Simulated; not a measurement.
# Which start gave this state of CoC2S2N2?

CoC2S2N2 is taken in the coordinates of a database entry, unrelaxed (space group C2/m), 7 atoms in the cell. Forces or pressure are large there, so the entry is far from the computed equilibrium and may be faulty or of a sample under other conditions, or the chosen U doesn't suit it. Source: COD entry 4330304; the sample's temperature and pressure aren't taken into account, and it need not be the stable phase.

```
Co C N S
1.0
     5.29795   -1.86252    0.00000
     5.29795    1.86252    0.00000
    -1.68529    0.00000    5.93119
Co C N S
1 2 2 2
Direct
  0.00000 0.00000 0.00000
  0.76443 0.76443 0.21862
  0.23557 0.23557 0.78138
  0.86195 0.86195 0.17294
  0.13805 0.13805 0.82706
  0.61852 0.61852 0.26806
  0.38148 0.38148 0.73194
```

Numbers behind element symbols give the atom's place in this list.

Computed with DFT, PBE+U, PAW, plane waves, scalar-relativistic in a development build ahead of 0.2.0.

```
Hubbard term (Dudarev form) : U − J = 3.32 eV on Co d, on Löwdin-orthonormalised all-electron atomic orbitals
Plane-wave cutoff           : 420 eV
k-point mesh                : 6×6×4 (Γ-centred)
Occupations                 : Gaussian smearing, 0.03 eV
```

The total moment includes the space between the atomic spheres.

A static U favours moments and orbital order; the result depends on U and need not be the measured state. With one magnetic atom in the cell its copies can only be parallel; orders in a larger cell may lie lower.

In a plain SCF nothing is tried after convergence. By default the program goes on after convergence only on a hint of a lower state. With a search on, the program may also reshape the start on open shells.

One run gave this history:

```tsv
iteration	Harris–Foulkes energy + 8210 (eV)	largest residual (eV)	M (μB)	absolute moment (μB)
1	0.2840	1.13e+02	0.00	0.00
2	11.5223	1.50e+01	0.00	0.00
3	13.8324	4.75e+00	0.00	0.00
4	14.9881	1.99e+00	0.00	0.00
5	16.4008	1.10e+01	3.00	3.00
6	14.5450	3.25e+00	3.00	3.08
8	12.8121	1.30e+00	3.00	3.10
11	12.9098	1.09e-02	3.00	3.08
13	12.8970	4.96e-03	3.00	3.08
16	12.9031	4.34e-04	3.00	3.08
18	12.9007	4.75e-04	3.00	3.08
21	12.9424	5.63e-03	3.00	3.08
23	12.9223	6.26e-04	3.00	3.08
26	12.9307	6.13e-04	3.00	3.08
28	12.9299	2.71e-04	3.00	3.08
31	12.9295	4.38e-06	3.00	3.08
33	12.9295	4.98e-08	3.00	3.08
```

It ended spin-polarised, site moments Co1 2.41 μB, total 3.00 μB per cell, a gap of 1.44 eV on the k-mesh.

Q: These set-ups ended in different states. Which one gave the run above?
A. spin on, no moments given (the program may seed its own), plain SCF
B. usual moment, default search for lower states [Co1 3.00 μB]
C. usual moment scaled by 0.1, plain SCF [Co1 0.30 μB]

A: A. The others ended as follows, with energies against this run: “usual moment, default search for lower states” spin-polarised, -20.4 meV/atom; “usual moment scaled by 0.1, plain SCF” spin-polarised, +46.9 meV/atom.

Run times: 3 timed runs behind this (inputs of 7 atoms) took 28 to 72 s of wall time each, on 2 threads of Arm Neoverse V2. Launch command: `dft run input.yaml --threads 2 --pin off --max-ram 5120MiB --backend cpu --events-out ev --progress --plain --runs-dir out`. The hosts were shared with other jobs.
